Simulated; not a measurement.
**Cd₃Pt: how the energy converges with the cutoff**

Cd₃Pt, I4/mmm, a = 4.152 Å, c = 8.631 Å. The structure is a Materials Project entry; whether it is the stable form wasn't checked. The program: PBE, PAW, cutoff varied, Γ-centred 14×14×14 mesh on 4 atoms, Gaussian smearing 0.10 eV; no spin polarisation. Single points at one geometry, the cutoff alone changed; ΔE is the energy at zero smearing over the run at 600 eV (runs within 0.3 meV/atom of it are left out). The runs up to 350 eV lie under the cutoff recommended for these PAW datasets.

```
cutoff (eV)  ΔE (meV/atom)
        200       12507.50
        250        1514.01
        300         125.15
        350              ?
        420           1.97
```

Task: Assume ΔE falls exponentially with the cutoff, fit y = ln ΔE against x, the cutoff in eV, to the other rows, and predict the missing value.

Result: y = 9.434, 7.323, 4.830, 0.678. Means x = 292.5, y = 5.5662; Σ(Δx)² = 26675, ΣΔxΔy = -1061; the slope is their ratio. y = 17.20 − 0.03978 x, a factor of ten per 58 eV. At 350 eV this gives ΔE = 26.50 meV/atom. The run gave 6.96, a ratio of 3.81. Between neighbouring rows the decay runs from a factor of ten per 40 eV to one per 128 eV, so one exponential is only a rough guide. The fast fall gives way to a slow tail.

Time and hardware: 7 of the runs behind this (PBE single point; inputs of 4 atoms) took 6.7 to 25 s of wall time each (median 12 s), on 2 threads (processor not recorded). The program was a development build.
